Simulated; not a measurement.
CuNi:

```
Cu Ni
1.0
     1.23899    0.71533    4.07152
    -1.23899    0.71533    4.07152
     0.00000   -1.43066    4.07152
Cu Ni
1 1
Direct
  0.00000 0.00000 0.00000
  0.50000 0.50000 0.50000
```

The cell comes from a database or a generator and needn't be the stable form of this composition.

Base run:

- Program: an electronic-structure code
- Functional: LDA
- Potentials or basis: all-electron LAPW, scalar-relativistic
- Cutoff: 317 eV (chosen from the basis error)
- Basis error allowed: 0.001 eV/atom
- k mesh: 9 × 9 × 9
- Occupations: fermi-dirac, width 0.05 eV
- Spin: collinear spin, ferromagnetic start
- Starting moments: [0.6, 1.0] μB

Its results: pressure -8.8 GPa; net moment 0.00 μB per cell.

Task: The run is repeated on the same cell with these changes: functional from LDA to PBEsol. What comes out?

Result: Pressure -1.5 GPa; net moment 0.00 μB per cell.

PBEsol binds less tightly than LDA, so the same cell stands under more pressure.

Caveats: the k mesh is thin for a metal, which can move the energy by tens of meV per atom; the starting moments weren't kept.

Wall times with 2 atoms in the input: LDA band structure, 18 s; PBEsol band structure, 21 s. They ran on 2 threads of Intel Xeon 6975P-C (Granite Rapids). The times give a sense of scale, and aren't a controlled comparison. The hosts were shared, and the program was a development build.
